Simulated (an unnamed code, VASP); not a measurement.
One calculation of TiSe2, two programs

```xyz
3
Lattice="3.5360 0.0000 0.0000 -1.7680 3.0623 0.0000 0.0000 0.0000 6.0040" Properties=species:S:1:pos:R:3 pbc="T T T"
Se    1.7680    1.0208    4.4718
Se    0.0000    2.0415    1.5322
Ti    0.0000    0.0000    0.0000
```

Alike in both runs: task band structure; functional PBE; k mesh 9 × 9 × 5; occupations fermi-dirac, width 0.05 eV; no spin polarisation.

|  | VASP | unnamed code |
| --- | --- | --- |
| version | VASP 6.6.1 | unnamed code |
| potentials or method | VASP PAW PBE potentials, release 54 (Se, Ti_sv) | unnamed-code PAW |
| plane-wave cutoff (eV) | 520 | 420 |
| valence electrons in the cell | 24 | 44 |

|  | VASP | unnamed code | unnamed code less VASP |
| --- | --- | --- | --- |
| gap on the k mesh at the Fermi level (eV) | none | none | - |
| pressure (GPa) | 1.5 | 1.5 | -0.09 |
| largest component of the traceless stress (GPa) | 0.80 | 0.79 | -0.013 |
| rms of the force components (eV/Å) | 0.042 | 0.034 | -0.0084 |

Atom by atom the forces differ by 0.008 eV/Å (rms over components). A gap of «none» marks a metal or a gap that the smearing closes. The two sets of potentials don't hold the same shells in valence.

Caveats: this functional lacks dispersion, which binds the layers, so the pressure and a relaxed spacing across them are unreliable.

How long it took:

- unnamed code: 20 s of wall time on 2 threads of an Intel Xeon at 2.5 GHz (Skylake/Cascade Lake), started by `dft run input.yaml --threads 2 --pin off --max-ram 5632MiB --backend cpu --events-out ev --progress --plain --runs-dir out`.

Each run was timed once on a shared host, so it is rough. A time includes anything else that the run computed. The unnamed code was a development build.
